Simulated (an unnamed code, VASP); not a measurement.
# One calculation of SbPt, two programs

Contents of INCAR:

```
PREC     = Accurate       # precision mode
ENCUT    = 520            # plane-wave cutoff, eV
EDIFF    = 1E-6           # SCF threshold, eV
ISMEAR   = 0              # smearing method
SIGMA    = 0.1            # smearing width, eV
LREAL    = False          # projectors in reciprocal space
LASPH    = True           # aspherical terms in the spheres
NELM     = 100            # most SCF steps
ALGO     = Normal         # electronic algorithm
ISIF     = 2              # what is computed and relaxed
LWAVE    = False          # write WAVECAR
LCHARG   = False          # write CHGCAR
GGA      = PS             # functional
NBANDS   = 23             # bands
```

The input KPOINTS:

```
Automatic mesh
0
Gamma
  12 12 8
```

POSCAR

```
SbPt
1.0
    4.2497678088      0.0000000000      0.0000000000
   -2.1248839044      3.6804068826      0.0000000000
    0.0000000000      0.0000000000      5.1382080000
Sb Pt
2 2
Direct
    0.3333333333      0.6666666667      0.2500000000
    0.6666666667      0.3333333333      0.7500000000
    0.0000000000      0.0000000000      0.0000000000
    0.0000000000      0.0000000000      0.5000000000
```

Input for the unnamed code:

```yaml
crystal:
  lattice:
    - [4.2497678088, 0.0, 0.0]
    - [-2.1248839044, 3.6804068826, 0.0]
    - [0.0, 0.0, 5.138208]
  atoms:
    - { symbol: Sb, position: [0.3333333333, 0.6666666667, 0.25] }
    - { symbol: Sb, position: [0.6666666667, 0.3333333333, 0.75] }
    - { symbol: Pt, position: [0.0, 0.0, 0.0] }
    - { symbol: Pt, position: [0.0, 0.0, 0.5] }
basis:
  ecutwfc: 420
kpoints:
  mp_grid: { grid: [12, 12, 8] }
hamiltonian:
  xc: pbesol
scf:
  occupations: { method: gaussian, width: 0.1 }
output:
  forces: true
  stress: true
  eigenvalues: true
  populations: true
  write_density: true
  write_potential: true
  elf: true
  volumetric_format: npy
```

Alike in both runs: task single point; functional PBEsol; k mesh 12 × 12 × 8; occupations gaussian, width 0.1 eV; no spin polarisation.

```csv
,VASP,unnamed code
version,VASP 6.6.1,unnamed code
potentials or method,"VASP PAW PBE potentials, release 64 (Sb, Pt)","scalar-relativistic, plane waves, PAW"
plane-wave cutoff (eV),520,420
valence electrons in the cell,30,66
```

|  | VASP | unnamed code | unnamed code less VASP |
| --- | --- | --- | --- |
| gap on the k mesh at the Fermi level (eV) | none | none | - |
| pressure (GPa) | 5.8 | 6.0 | +0.22 |
| largest component of the traceless stress (GPa) | 11.75 | 11.76 | +0.013 |

A gap of «none» marks a metal or a gap that the smearing closes. The two sets of potentials don't hold the same shells in valence.

Caveats: the PAW data sets were made with another functional, which shifts forces and pressure a little (VASP). Spin-orbit coupling is left out, which matters for the levels of Pt, Sb.

How long it took:

|  | unnamed code | VASP |
| --- | --- | --- |
| wall time | 48 s | not given |
| run on | 1 thread | 1 core |
| processor | not recorded | Intel Xeon Platinum 8488C (Sapphire Rapids) |
| launch command | `dft run input.yaml --threads 1 --pin off --max-ram 1331MiB --backend cpu --events-out ev --progress --plain --runs-dir out` | `mpirun -np 1 vasp_std > vasp.out` |

Each run was timed once on a shared host, so it is rough. A run may also have computed things that aren't shown. The unnamed code was a development build. These times show the scale of the cost.
